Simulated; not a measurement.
# Energy ranking of Na3VF6 structures

All numbers below come from DFT PBE, scalar-relativistic, plane waves, PAW. All cells share a 420 eV cutoff and Γ-centred k meshes spaced at most 0.3 Å⁻¹ (0.19 for metals, 2π included).

These are static lattice energies at zero pressure. Only the structures computed here compete, so a lower one can exist. The k mesh leaves about 4 meV/atom of noise in metals. Compounds of this kind are mostly antiferromagnets with correlated d electrons. The runs began with parallel moments and used no Hubbard U, so such a phase can lie too high, and one that is known to be stable (NiO, say) can come out unstable. Magnetic atoms first started from parallel or listed moments, and other orders weren't tried. The functional can misorder magnetic and non-magnetic phases.

```
#   started from      space group  atoms  V (Å³/atom)  ΔE (meV/atom)  gap on mesh (eV)  net m per atom / largest site m (μB)
1  database cell  Fm-3m (No. 225)     10         14.1              0              0.00                           0.20 / 1.51
2  a random cell  P-31m (No. 162)     10         17.4            191              0.38                           0.20 / 1.52
```

The lowest structure: Space group Fm-3m (No. 225), cubic, a = 8.260 Å. Around Na on Wyckoff site c (2 atoms of the primitive cell) lie 12 F at 2.92 Å; Na on Wyckoff site b (1 atom of the primitive cell) has 6 F at 2.19 Å; V is coordinated by 6 F at 1.94 Å; F is coordinated by 1 V at 1.94 Å and 1 Na at 2.19 Å. Its energy against the elements is -2.75 eV/atom. Energies over the elements count from the lowest elemental structures computed at the same level (F₂ as a molecule), with no empirical corrections.

```cif
data_structure
_symmetry_space_group_name_H-M 'Fm-3m'
_symmetry_Int_Tables_number 225
_cell_length_a 8.2597
_cell_length_b 8.2597
_cell_length_c 8.2597
_cell_angle_alpha 90.000
_cell_angle_beta 90.000
_cell_angle_gamma 90.000
_cell_volume 563.49
loop_
_atom_site_label
_atom_site_type_symbol
_atom_site_symmetry_multiplicity
_atom_site_Wyckoff_symbol
_atom_site_fract_x
_atom_site_fract_y
_atom_site_fract_z
_atom_site_occupancy
Na1 Na 8 c 0.25000 0.75000 0.75000 1
Na2 Na 4 b 0.50000 0.00000 0.00000 1
V1 V 4 a 0.00000 0.00000 0.00000 1
F1 F 24 e 0.50000 0.00000 0.73469 1
```

The second: Space group P-31m (No. 162), trigonal, a = 6.381 Å, c = 4.931 Å. Na has 2 F at 2.08 Å; V is coordinated by 6 F at 1.96 Å; F has 1 V at 1.96 Å and 1 Na at 2.08 Å.

Timing: 8 of the runs behind this took 2.2 s to 5.2 min of wall time each (median 16 s), on 1 to 2 threads of Arm Neoverse V1 or Intel Xeon at 2.7 GHz (where recorded). Among them: PBE relaxation (2 atoms), 25 s on one thread; PBE cell relaxation (4 runs), 8.2 s to 5.2 min each on 1 to 2 threads. Launch command of the longest: `dft run input.yaml --threads 1 --pin off --max-ram 2560MiB --backend cpu --events-out ev --progress --plain --runs-dir out`. This isn't a like-for-like benchmark. Some hosts were shared, so the times are rough. The program was a development build.
